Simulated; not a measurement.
Wanted: the native input for a run.

```yaml
Task: electron localisation function
Functional: PBEsol
Potentials_or_basis: built-in PAW
Cutoff: "420 eV (not typed: the program's choice for these potentials)"
k_mesh: 9 × 9 × 4
Occupations: methfessel-paxton, width 0.05 eV
Spin: spin-orbit coupling, no magnetisation
```

Crystal: TaSe2.

```xyz
3
Lattice="3.5098 0.0000 0.0000 -1.7549 3.0396 0.0000 0.0000 0.0000 6.5996" Properties=species:S:1:pos:R:3 pbc="T T T"
Ta    0.0000    0.0000    0.0000
Se    0.0000    2.0264    1.6275
Se    1.7549    1.0132    4.9721
```

The cell is a database's computed one.

One way to write it, as run:

input.yaml

```yaml
crystal:
  lattice:
    - [3.5098476785, 0.0, 0.0]
    - [-1.7549238393, 3.039617253, 0.0]
    - [0.0, 0.0, 6.59959885]
  atoms:
    - { symbol: Ta, position: [0.0, 0.0, 0.0] }
    - { symbol: Se, position: [0.3333333333, 0.6666666667, 0.24660727] }
    - { symbol: Se, position: [0.6666666667, 0.3333333333, 0.75339273] }
hamiltonian:
  xc: pbesol
  pseudopotentials: { kind: paw_fr }
magnetization:
  noncollinear: true
  spin_orbit: true
kpoints:
  mp_grid: { grid: [9, 9, 4] }
scf:
  occupations: { method: methfessel_paxton, width: 0.05 }
output:
  forces: true
  stress: true
  eigenvalues: true
  write_density: true
  write_potential: true
  elf: true
  volumetric_format: npy
```

Potentials or basis: built-in PAW.

Launch:

```console
$ dft run input.yaml --threads 2 --pin off --max-ram 5120MiB --backend cpu --events-out ev --progress --plain --runs-dir out
```

Results of the run:

| Property | Result |
| --- | --- |
| Pressure | -2.7 GPa |
| Largest force | 0.043 eV/Å |
| Band gap on the k mesh | none (metal or under the smearing width) |

Caveat: this functional lacks dispersion, which binds the layers, so the pressure and a relaxed spacing across them are unreliable; the PAW data sets come from PBE, with cores solved anew for the run's functional, which leaves a small shift of forces and pressure.

Wall time 20 s on 2 threads of Arm Neoverse V2, with other jobs on the host, peak memory 0.65 GiB.
